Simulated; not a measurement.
# CuCl (Nantokite): lattice vibrations and screening

The task, for CuCl (Nantokite): relax the cell, relax to small forces and stress and compute the phonons at Γ and, if it has a gap, its response to an electric field.

The COD entry's cell or inner coordinates are ideal or old and differ from later refinements, so a difference from it is no clean test against experiment.

Program: an electronic-structure code. Level of theory: DFT r2SCAN, scalar-relativistic, plane waves, PAW. These are calculated values, not measurements.

### Step 1. Starting point

The structure is cubic, space group F-43m (No. 216). Conventional cell: a = 5.406 Å, b = 5.406 Å, c = 5.406 Å, α = 90.00°, β = 90.00°, γ = 90.00°. Cu (site symmetry -43m) has 4 Cl at 2.34 Å as nearest neighbours. Around Cl (site symmetry -43m) lie 4 Cu at 2.34 Å.

Coordinates:

```cif
data_structure
_symmetry_space_group_name_H-M 'P 1'
_symmetry_Int_Tables_number 1
_cell_length_a 3.8224
_cell_length_b 3.8224
_cell_length_c 3.8224
_cell_angle_alpha 60.000
_cell_angle_beta 60.000
_cell_angle_gamma 60.000
_cell_volume 39.49
loop_
_atom_site_label
_atom_site_type_symbol
_atom_site_fract_x
_atom_site_fract_y
_atom_site_fract_z
_atom_site_occupancy
Cu1 Cu 0.00000 0.00000 0.00000 1
Cl1 Cl 0.25000 0.25000 0.25000 1
```

The structure comes from the Crystallography Open Database.

(A quick probe on a coarse mesh, which set the mesh and smearing, is not shown.)

### Step 3. Relaxing cell and atoms

The input, input.yaml:

```yaml
crystal:
  lattice:
    - [0.0, 2.70285, 2.70285]
    - [2.70285, 0.0, 2.70285]
    - [2.70285, 2.70285, 0.0]
  atoms:
    - { symbol: Cu, position: [0.0, 0.0, 0.0] }
    - { symbol: Cl, position: [0.25, 0.25, 0.25] }
basis:
  ecutwfc: 500
kpoints:
  mp_grid: { grid: [10, 10, 10] }
hamiltonian:
  xc: r2scan
scf:
  occupations: { method: gaussian, width: 0.02 }
output:
  forces: true
  stress: true
  eigenvalues: true
  write_density: true
  write_potential: true
  elf: true
  volumetric_format: npy
relax:
  adjacent_minimum: "off"
  f_tol: 0.005
  max_steps: 80
  cell: { stress_tol: 0.05 }
```

Started as:

```sh
$ dft run input.yaml --threads 1 --pin off --max-ram 2560MiB --backend cpu --events-out ev --progress --plain --runs-dir out
```

The session goes on with these runs: a stricter relaxation; zone-centre modes.

What does the calculation give? Wanted: relaxed cell; volume; formation energy; optical modes at Γ; ε∞, principal values; ε0 with the ions free; mean Born charges; LO modes for q along x.

As calculated:

```
                                                               quantity                                                                      value
                                            relaxed cell (conventional)  a = 5.357 Å, b = 5.357 Å, c = 5.357 Å, α = 90.00°, β = 90.00°, γ = 90.00°
                                                   space group (0.01 Å)                                                            F-43m (No. 216)
                                                                 volume                                                              19.22 Å³/atom
formation energy (elements from runs with the same settings, not shown)                                                              -0.55 eV/atom
                              optical modes at Γ (without the LO field)                                                                   156 cm⁻¹
                                                   ε∞, principal values                                                                       4.50
                                                  ε0 with the ions free                                                                        7.0
                                                      mean Born charges                                                       Cu +1.03, Cl -1.03 e
                                                 LO modes for q along x                                                                   194 cm⁻¹
```

In words: Relaxation lowered the volume by 2.7 %. The start is a reported cell, which holds thermal expansion that this zero-temperature run lacks. Measured lattice constant a of CuCl: 5.416 Å (a printed reference work, data compilation). This calculation gives 5.357 Å (-1.1 %). That is the cell relaxed with r2SCAN, without thermal expansion or zero-point motion. All optical modes at Γ are real, so no distortion that keeps the cell lowers the energy to second order; that says nothing of other wave vectors. Of the static screening, 35 % comes from the ions' motion.

**Sources of the measured values.**

A printed reference work, data compilation reports, for a bulk crystal of CuCl: lattice constant a 5.416 Å.

Wall-clock times: r2SCAN single point (2 atoms), 6.5 s; r2SCAN cell relaxation (2 runs, 2 atoms), 42 to 77 s each; r2SCAN phonon run, 9.7 min. They ran on one thread of AMD EPYC (Zen 3). Each time covers all that its run computed. The hosts were shared, so the times are rough. The program was a development build.
